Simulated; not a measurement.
# Charge transition levels of the Zr on the Sn site in SnS2, term by term

These are results of an electronic-structure code, DFT PBE, scalar-relativistic, plane waves, PAW, not measurements. Run with 420 eV cutoff, 2×2×2 k-mesh, shifted by half a step, Gaussian smearing of 0.01 eV, collinear spin in charge +1, -1 alone.

Host crystal, relaxed:

```
Sn S
1.0
     3.70312    0.00000    0.00000
    -1.85156    3.20700    0.00000
     0.00000    0.00000    6.82768
Sn S
1 2
Cartesian
  0.0000 0.0000 0.0000
  0.0000 2.1380 1.4779
  1.8516 1.0690 5.3498
```

The Zr on the Sn site was set at (0.000, 0.000, 0.000) of the host cell, in a supercell of 27 sites (730 Å³), relaxed at fixed cell in each charge q, from a start with the atoms near it displaced at random. The host's Kohn–Sham gap is 1.53 eV and its static dielectric constant 12.3 (mean). For each charge: the supercell's free energy over the neutral one with q electrons exchanged at the valence band top, F(q) − F(0) + qE_v; the image-charge term; and the term that aligns the potential far from the defect with the host's.

```tsv
q	F(q) − F(0) + qE_v (eV)	image charge (eV)	alignment (eV)
+1	-0.034	0.218	-0.091
0	0.000	0.000	0.000
-1	1.382	0.218	-0.093
```

Add the terms and find the levels between neighbouring charges, ε(q/q′) = [A(q′) − A(q)]/(q − q′), with and without the two corrections.

A(q): 0.092 eV for +1, 0.000 eV for 0, 1.506 eV for -1.
| level | corrected (eV over E_v) | uncorrected (eV) |
| --- | --- | --- |
| (+1/0) | -0.09 | 0.03 |
| (0/-1) | 1.51 | 1.38 |

As a check, a point charge in a simple cubic cell of this volume has q²αe²/(2εL) = 0.184 q² eV (e² = 14.40 eV Å, α = 2.837, L = 9.00 Å); the shape of the real cell and the anisotropy of ε can change it somewhat. The term grows as q², so it pushes donor levels down and acceptor levels up. The program doubts the alignment for q = +1, -1, so levels beside it are uncertain by about that term.

Which of these charges is lowest with the Fermi level at the valence band top, at mid-gap and at the conduction band bottom?

The line A(q) + qE_F that lies lowest gives the charge: 0 at E_F = 0.00 eV, 0 at E_F = 0.77 eV, -1 at E_F = 1.53 eV. (+1/0) falls outside this Kohn–Sham gap, so the change of charge isn't reached within it; the real gap is usually wider and may hold a localised level, while a level that comes from a carrier in the host's bands only marks the band edge and moves with it. In charge +1, -1 the cell has partly filled levels, from a carrier spread over the host's bands, a defect level that the small cell broadens into a band, or a degenerate defect level, so the levels beside it are doubtful. In charge +1 the extra carrier may sit in the host's bands, sampled away from their edge; a term of -0.09 eV would put the level beside it at that edge (it also undoes corrections that don't apply to a spread carrier) and isn't included above. Without the alignment that the program doubts, the level (0/-1) would lie at 1.60 eV, outside the gap, so these runs don't decide whether the defect changes charge there. Charges beyond those computed could lie lower near the band edges.

The neutral defect forms at -2.93 eV with atoms taken from and returned to the elements. What are the formation energies at those three Fermi levels, and what share of sites would hold the defect at 1200 K with E_F at mid-gap, if the host still stood at that temperature?

E_f = E_f(0) + A(q) + qE_F = -2.93, -2.93, -2.95 eV. With E_f this low the dilute formula fails: it would go in as a solid solution, not as isolated defects, or these chemical potentials lie outside the host's range of stability. Both elements stand at their elemental potentials, a limit that the host or competing compounds often put out of reach. The small cell and the narrow Kohn–Sham gap leave errors of tenths of an eV or more.

Zr on the Sn site behaves as an isovalent substituent. Both metals are formally tetravalent in the disulfide, so Zr gives its four valence electrons to the Zr–S bonds and is left with an empty 4d shell, neither supplying an electron nor leaving a hole. This accounts for the neutral state being lowest at the valence band top and at mid-gap. Near the conduction band the picture is open: an added electron could enter the host's antibonding Sn 5s–S 3p states or Zr 4d states close to them, and the computed acceptor level can't tell a shallow trap from the band edge itself.

The strongly negative formation energy of -2.93 eV probably reflects the greater electropositivity of Zr and its stronger bonds to sulfur. With these reservoirs the substitution amounts to metallic Zr displacing Sn from its sulfide, so the value measures the driving force of that exchange, not the solubility of Zr in SnS2 in equilibrium with ZrS2.

Time and hardware: 7 of the runs behind this (inputs of 2 to 32 atoms) took 3.7 s to 3.6 min of wall time each (median 25 s), on 1 to 10 threads of Intel Xeon 6975P-C (Granite Rapids) or Intel Xeon Platinum 8259CL (Skylake/Cascade Lake), where recorded. Of these: PBE single point, 3.7 s on 4 threads; PBE relaxation (3 runs), 54 s to 3.6 min each on 4 threads. Launch command of the longest: `dft run input.yaml --threads 4 --pin off --max-ram 10240MiB --backend cpu --events-out ev --progress --plain --runs-dir out`. This isn't a like-for-like benchmark. Some machines were shared with other jobs. The program was a development build.
